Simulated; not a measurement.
# ZnSe: how the settings move a single-point run

Question: which choices in the input matter for ZnSe?

Program: an electronic-structure code. Level of theory: reference: DFT, PBE, PAW with the program's default frozen-core files, scalar-relativistic. These are calculated values, not measurements.

## 1. The system as given

Symmetry: Cm, No. 8, monoclinic system. The conventional cell has a = 6.941 Å, b = 4.008 Å, c = 4.008 Å, α = 90.00°, β = 125.26°, γ = 90.00°. Around Zn (site symmetry m) lie 4 Se at 2.41 to 2.50 Å. Around Se (site symmetry m) lie 4 Zn at 2.41 to 2.50 Å.

Cell or atoms stand a little off a more symmetric structure (F-43m at a tolerance of 0.3 Å), so results at this geometry aren't those of that ideal crystal.

As a file:

```
Zn Se
1.0
     0.00000    2.83380    2.83380
     2.83380    0.00000    2.83380
     2.83380    2.83380    0.00000
Zn Se
1 1
Cartesian
  0.0000 0.0000 0.0000
  4.2861 4.2861 4.2507
```

## 2. The reference run

The input, input.yaml:

```yaml
crystal:
  lattice:
    - [0.0, 2.8338, 2.8338]
    - [2.8338, 0.0, 2.8338]
    - [2.8338, 2.8338, 0.0]
  atoms:
    - { symbol: Zn, position: [0.0, 0.0, 0.0] }
    - { symbol: Se, position: [0.75, 0.75, 0.7624761804] }
kpoints:
  mp_grid: { grid: [8, 8, 8] }
scf:
  occupations: { method: fermi_dirac, width: 0.03 }
hamiltonian:
  xc: pbe
  pseudopotentials: { kind: paw }
output:
  forces: true
  stress: true
  eigenvalues: true
  efg: { contact_densities: true }
  write_density: true
  write_potential: true
  elf: true
  volumetric_format: npy
```

Launch:

```bash
$ dft run input.yaml --threads 1 --pin off --max-ram 2048MiB --backend cpu --events-out ev --progress --plain --runs-dir out
```

The main lines of its log:

```text
[...]
Basis set: ecut = 420 eV, 893 PW (Γ), exchange–correlation on 54×54×54 points (8 copies of the dense FFT grid, shifted against one another)
[...]
k-points: 150 of 512 (time reversal used)
[...]
SCF iter   1: F=—  HF=-8789.519360 eV  |F-HF|=—  |Δ(HF+E_count)|=         —  Δρ=7.94e-4  dr2=4.19e-4  ethr=1.77e-3  ⟨swp⟩=6.0  Hψ=13813  notcnv=0
preconditioner: auto → none  [insulator: Δε(μ)=1.230 eV  Ē_g=11.921 eV  σ=0.030 eV  W_gap=1.00  n_scr=14 (ndim 8)  ℏωp=23.4 eV  f_vac=0.120  D(μ)=0.00/eV (n_scr^D=0)  ε∞_Penn≈4.8]
SCF iter   2: F=—  HF=-8789.519222 eV  |F-HF|=—  |Δ(HF+E_count)|=   1.39e-4  Δρ=3.68e-4  dr2=3.32e-5  ethr=1.50e-6  ⟨swp⟩=2.1  Hψ=6124  notcnv=0
[...]
SCF iter   5: F=—  HF=-8789.519243 eV  |F-HF|=—  |Δ(HF+E_count)|=   3.55e-6  Δρ=1.60e-5  dr2=1.72e-7  ethr=3.78e-9  ⟨swp⟩=2.0  Hψ=4800  notcnv=0
SCF iter   6: F=-8789.519243 eV  HF=-8789.519243 eV  |F-HF|=8.42e-9  |Δ(HF+E_count)|=   1.19e-8  Δρ=4.13e-6  dr2=6.16e-9  ethr=3.57e-10  ⟨swp⟩=9.3  Hψ=21909  notcnv=0
[...]
SCF converged after 6 iterations
Free energy (F): -8789.519243 eV
[...]
E sigma→0 (E₀):  -8789.519243 eV
Fermi energy:    7.452721 eV
[...]
  P = ⅓ Tr σ = 2.1718 GPa (21.718 kbar)
[...]
```

Run time: 17 s. Hardware: 1 thread of Intel Xeon Platinum 8259CL at 2.50GHz (Skylake/Cascade Lake), shared host.

## 3. Changing settings: dispersion d3bj

input.yaml, as its differences from that of step 2:

```diff
@@ -15,2 +15,3 @@
   pseudopotentials: { kind: paw }
+  dispersion: d3bj
 output:
```

Launch:

```bash
$ dft run input.yaml --threads 1 --pin off --max-ram 2048MiB --backend cpu --events-out ev --progress --plain --runs-dir out
```

Standard output, shortened:

```text
[...]
Pseudopotentials: kind: paw
Pseudopotential: Zn, paw, valence charge 12, recommended cutoff 420 eV (normal)
Pseudopotential: Se, paw, valence charge 16, recommended cutoff 420 eV (normal)
Functional definition: PBE
[...]
Crystal: 2 atoms, lattice volume = 45.513 Å³
Basis set: ecut = 420 eV, 893 PW (Γ), exchange–correlation on 54×54×54 points (8 copies of the dense FFT grid, shifted against one another)
Bands: 18, of which v1, the nominal top of the filled ones, is band 14 counted from 1 (13 counted from 0)
Symmetry: 2 space group operations
Space group: Cm (ITA 8), of the structure as read, at distance tolerance 3.6e-5 Å
k-points: 150 of 512 (time reversal used)
[...]
SCF iter   1: F=—  HF=-8790.164076 eV  |F-HF|=—  |Δ(HF+E_count)|=         —  Δρ=7.94e-4  dr2=4.19e-4  ethr=1.77e-3  ⟨swp⟩=6.0  Hψ=13813  notcnv=0
[...]
SCF iter   6: F=-8790.163959 eV  HF=-8790.163959 eV  |F-HF|=8.42e-9  |Δ(HF+E_count)|=   1.19e-8  Δρ=4.13e-6  dr2=6.16e-9  ethr=3.57e-10  ⟨swp⟩=9.3  Hψ=21909  notcnv=0
[...]
SCF converged after 6 iterations
Free energy (F): -8790.163959 eV
[...]
E sigma→0 (E₀):  -8790.163959 eV
Fermi energy:    7.452721 eV
[...]
--- Forces (eV/Å), atoms counted from 1 ---
  atom   1  Zn     0.19836436     0.19836436     0.02567609
  atom   2  Se    -0.19836780    -0.19836780    -0.02567540
[...]
--- Stress (GPa, compression-positive) ---
       -0.360746       0.085139       0.715914
        0.085139      -0.360746       0.715914
        0.715914       0.715914      -0.326960
  P = ⅓ Tr σ = -0.3495 GPa (-3.495 kbar)
--- PAW observables at the nuclei: V_zz in 10²¹ V/m², potentials from the cell's mean, atoms counted from 1 ---
  atom   1  Zn V_zz =    -1.085459   η = 0.9628   by run symmetry: allowed
            electrostatic potential = -3941.942782 V   contact ρ = 166606.841256 e/Å³
  atom   2  Se V_zz =    -1.143815   η = 0.9131   by run symmetry: allowed
            electrostatic potential = -4709.565089 V   contact ρ = 262873.377261 e/Å³
--- Band table (eV; the first three rows and the last of 150) ---
  k-point 0: bands = ["-40.0759", "-40.0737", "-40.0683", "-40.0652", "-40.0644", "-6.4860", "0.2079", "0.2355", "0.2635", "0.6070", "0.6074", "6.7180", "6.7805", "6.8306", "8.0680", "12.5569", "12.5861", "12.6366"]
[...]
```

Wall time 18 s (1 thread of Intel Xeon Platinum 8259CL at 2.50GHz (Skylake/Cascade Lake), shared host).

The energy moves by -322.4 meV/atom, nearly all of it the dispersion term itself (-322.4 meV/atom); that offset belongs to the model and is no gain or loss of stability; the pressure goes from 2.2 to -0.3 GPa.

## 4. Comparison

| run | ending | energy change | pressure (GPa) | gap (eV) | force (eV/Å) | cycles | time |
| --- | --- | --- | --- | --- | --- | --- | --- |
| reference | converged | 0 | 2.2 | 1.24 | 0.28 | 6 | 17 s |
| 1: dispersion d3bj | converged | -322.4 meV/atom (offset of the dispersion model) | -0.3 | 1.24 | 0.28 | 6 | 18 s |

Residual by cycle in the longest SCF loop of each run; runs are numbered as in the table. The quantity is the density residual dr2, in eV.

| cycle | reference | run 1 |
| --- | --- | --- |
| 1 | 4.2e-4 | 4.2e-4 |
| 2 | 3.3e-5 | 3.3e-5 |
| 3 | 7.0e-6 | 7.0e-6 |
| 4 | 1.1e-6 | 1.1e-6 |
| 5 | 1.7e-7 | 1.7e-7 |
| 6 | 6.2e-9 | 6.2e-9 |

The energy moves by -322.4 meV/atom, nearly all of it the dispersion term itself (-322.4 meV/atom); that offset belongs to the model and is no gain or loss of stability; the pressure goes from 2.2 to -0.3 GPa.

These are semilocal Kohn-Sham gaps, which aren't the measured quantity. Such gaps usually fall short of the measured ones.
